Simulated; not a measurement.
# Sr4Ta2O9 — ¹⁸¹Ta nuclear quadrupole resonance

Cell: a computed structure from the Materials Project (it need not be an observed phase), atoms as given.

Space group P-3c1 (No. 165); a = 5.9461, c = 15.3865 Å, γ = 120.00°.

| site | Wyckoff | site symmetry | x | y | z |
| --- | --- | --- | --- | --- | --- |
| Sr1 | 4d | 3.. | 0.3333 | 0.6667 | 0.5278 |
| Sr2 | 4d | 3.. | 0.3333 | 0.6667 | 0.8011 |
| Ta | 4c | 3.. | 0.0000 | 0.0000 | 0.6495 |
| O13 | 6f | .2. | 0.0000 | 0.7516 | 0.2500 |
| O14 | 12g | 1 | 0.0399 | 0.7306 | 0.9071 |

One atom of each set is listed.

Level of theory: DFT, r2SCAN, plane waves and PAW, scalar-relativistic, 500 eV cutoff, Γ-centred 5×5×2 k-points, Fermi–Dirac smearing 0.02 eV.

¹⁸¹Ta: I = 7/2, Q = 3170 mb (year-2017 value). Static lattice, zero field.

Q: Predict the zero-field ¹⁸¹Ta lines of each site.

A: For I = 7/2 and η = 0 the lines are |C_Q|/14 times 1, 2 and 3; η shifts the lowest up most.

```json
{"site": "Ta", "atoms": "4", "V_zz (10²¹ V/m²)": "8.18", "C_Q (MHz)": "627", "η": "0.00", "line frequencies (MHz)": "44.8, 89.6, 134.3"}
```

An axis of threefold or higher order runs through Ta, so V_zz lies along it and η is zero.

The largest force is 0.4 eV/Å, so the atoms aren't at the calculated equilibrium and relaxing them would move these values. Without spin–orbit coupling the gradients at and beside Ta can be off by some per cent, at some sites by more. With these PAW files V_zz is typically within 2 to 3 % of all-electron values, but misses above 10 % occur on Ta.

Cost: the run behind this (30 atoms in its input) took 79 s of wall time on one thread of Intel Xeon Platinum 8488C (Sapphire Rapids). Command: `dft run input.yaml --threads 1 --pin off --max-ram 2560MiB --backend cpu --events-out ev --progress --plain --runs-dir out`. The host was shared, and the program was a development build.
